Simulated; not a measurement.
# Ga2AsP (R3m), rigid cleavage

The calculation used an electronic-structure code, DFT PBEsol, scalar-relativistic, plane waves, PAW. Cutoff 420 eV, Γ-centred 8×8×2 k-points, Gaussian smearing of 0.05 eV. No spin polarisation. Energies are free energies at this smearing, counted from the undisturbed cell; pressure is positive in compression.

Zero of the scan (as given, not relaxed at this level; it stands at -0.4 GPa, and it needn't be the usual structure):

```
CELL_PARAMETERS angstrom
-1.96511 -3.40367 0.00000
1.96511 -3.40367 0.00000
0.00000 0.00000 19.25179
ATOMIC_POSITIONS crystal
Ga 0.00000 0.00000 0.60296
Ga 0.33333 0.33333 0.93629
Ga 0.66667 0.66667 0.26962
Ga 0.00000 0.00000 0.10789
Ga 0.33333 0.33333 0.44122
Ga 0.66667 0.66667 0.77456
P 0.00000 0.00000 0.23042
P 0.33333 0.33333 0.56375
P 0.66667 0.66667 0.89709
As 0.00000 0.00000 0.73033
As 0.33333 0.33333 0.06367
As 0.66667 0.66667 0.39700
```

The cut lies on the cell's a–b face, a (0 0 -1) plane (indices in the standard cell, whose axes needn't be the Cartesian ones shown) of area 13.38 Å², between layers 2.45 Å apart. Vector c is lengthened by d along the normal with the atoms' Cartesian places fixed: one unrelaxed cut a cell.

| d (Å) | energy (J/m²) | traction dE/dd (GPa) | gap on the mesh (eV) |
| --- | --- | --- | --- |
| -0.30 | 0.55 | -45.8 | 0.98 |
| -0.15 | 0.11 | -16.4 | 0.97 |
| 0.00 | 0.00 | 0.4 | 0.93 |
| 0.25 | 0.20 | 13.3 | 0.72 |
| 0.50 | 0.59 | 17.0 | 0.42 |
| 0.75 | 1.02 | 16.9 | 0.12 |
| 1.00 | 1.42 | 14.5 | 0.00 |
| 1.50 | 2.03 | 9.8 | 0.00 |
| 2.00 | 2.40 | 5.4 | 0.00 |
| 3.00 | 2.71 | 1.3 | 0.00 |
| 4.50 | 2.79 | 0.2 | 0.00 |
| 6.00 | 2.80 | 0.1 | 0.00 |

Where the gap reads zero the k-mesh, chosen for the insulator, is on the coarse side.

Cost: 12 runs of about 14 core-minutes in all, on Arm Neoverse V1 (shared hosts).